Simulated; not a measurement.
# Al: the effect of target pressure

Al:

```
Al
1.0
    -1.59122    1.59122    1.59122
     1.59122   -1.59122    1.59122
     1.59122    1.59122   -1.59122
Al
1
Cartesian
  0.0000 0.0000 0.0000
```

This isn't the form of Al at room conditions, which is fcc.

Alike in all runs:

| Item | Value |
| --- | --- |
| Program | unnamed code |
| Task | relaxation of cell and atoms |
| Functional | PBEsol |
| Potentials or basis | built-in PAW |
| Cutoff | 420 eV (not typed: the program's choice for these potentials) |
| k mesh | 12 × 12 × 12 |
| Occupations | fermi-dirac, width 0.05 eV |
| Spin | no spin polarisation |

Each run relaxes the cell or the atoms first.

Problem. One run gave: relaxed volume 13.79 Å³/atom. Which target pressure did it use?
A. 0 GPa
B. 2 GPa
C. 30 GPa
D. 20 GPa
E. 5 GPa

Solution. D.

```csv
target pressure,relaxed volume (Å³/atom)
0 GPa,16.59
2 GPa,16.17
5 GPa,15.62
10 GPa,14.88
20 GPa,13.79
30 GPa,12.97
```

Caveats: the plane-wave basis is chosen anew once the cell has moved, so the energies of steps on either side of that aren't comparable; the PAW data sets come from PBE, with cores solved anew for the run's functional, which leaves a small shift of forces and pressure; the volume moved by over 15 % (some runs).

Timing: 6 timed runs behind this (PBEsol cell relaxation) took 0.98 to 2.3 s of wall time each (median 1.5 s), on 2 threads of Arm Neoverse V2. Launch command: `dft run input.yaml --threads 2 --pin off --max-ram 5632MiB --backend cpu --events-out ev --progress --plain --runs-dir out`. The hosts were shared, and the program was a development build.
